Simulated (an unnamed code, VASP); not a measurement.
# H8N2O in VASP and in the unnamed code

```
H N O
1.0
     8.82431    0.00000    0.00000
     0.00000    4.44350    0.00000
     0.00000    0.00000    8.75880
H N O
32 8 4
Direct
  0.85347 0.25000 0.30031
  0.83101 0.55026 0.49836
  0.58753 0.56542 0.36964
  0.56845 0.25000 0.58436
  0.58753 0.93458 0.36964
  0.83101 0.94974 0.49836
  0.68184 0.25000 0.17114
  0.01953 0.25000 0.42619
  0.35346 0.25000 0.19969
  0.18184 0.25000 0.32886
  0.08753 0.56542 0.13036
  0.33101 0.55026 0.00164
  0.06845 0.25000 0.91564
  0.51953 0.25000 0.07380
  0.33101 0.94974 0.00164
  0.08753 0.93458 0.13036
  0.14653 0.75000 0.69969
  0.16899 0.44974 0.50164
  0.41247 0.43458 0.63036
  0.98047 0.75000 0.57381
  0.16899 0.05026 0.50164
  0.41247 0.06542 0.63036
  0.43155 0.75000 0.41564
  0.31816 0.75000 0.82886
  0.64653 0.75000 0.80031
  0.66899 0.05026 0.99836
  0.93155 0.75000 0.08436
  0.81816 0.75000 0.67114
  0.66899 0.44974 0.99836
  0.48047 0.75000 0.92619
  0.91247 0.06542 0.86964
  0.91247 0.43458 0.86964
  0.63636 0.25000 0.06218
  0.13636 0.25000 0.43782
  0.36364 0.75000 0.93782
  0.86364 0.75000 0.56218
  0.47800 0.25000 0.65764
  0.97800 0.25000 0.84236
  0.52200 0.75000 0.34236
  0.02200 0.75000 0.15764
  0.79309 0.25000 0.39387
  0.29309 0.25000 0.10613
  0.20691 0.75000 0.60613
  0.70691 0.75000 0.89387
```

The cell comes from a database or a generator and needn't be the stable form of this composition.

Alike in both runs: task electric field gradients; functional PBE; k mesh 3 × 5 × 3; occupations fermi-dirac, width 0.02 eV; no spin polarisation.

|  | VASP | unnamed code |
| --- | --- | --- |
| version | VASP 6.6.1 | unnamed code |
| potentials or method | VASP PAW PBE potentials, release 64 (H, N, O) | plane-wave PAW, scalar-relativistic |
| plane-wave cutoff (eV) | 520 | 420 |
| valence electrons in the cell | 96 | 96 |

```csv
,VASP,unnamed code,unnamed code less VASP
gap on the k mesh at the Fermi level (eV),3.91,3.91,+0.004
pressure (GPa),-0.9,-0.7,+0.21
largest component of the traceless stress (GPa),0.93,0.91,-0.018
rms of the force components (eV/Å),0.104,0.115,+0.0112
Vzz of the field gradient on the site that differs most (V/Å²),-76.1,-78.5,-2.44
```

Atom by atom the forces differ by 0.033 eV/Å (rms over components). With one functional, cell and mesh, what is left measures potentials, basis and numerics.

Caveats: an odd mesh through Γ misses points on the zone boundary, where band edges often lie. Expect the measured gap to be larger: semilocal functionals such as PBE lack the derivative discontinuity.

Time and hardware:

- unnamed code: 27 s of wall time on 1 thread of an Intel Xeon Platinum 8375C (Ice Lake), started by `dft run input.yaml --threads 1 --pin off --max-ram 2560MiB --backend cpu --events-out ev --progress --plain --runs-dir out`.

Each run was timed once on a shared host, so it is rough. A run may also have computed things that aren't shown. The unnamed code was a development build.
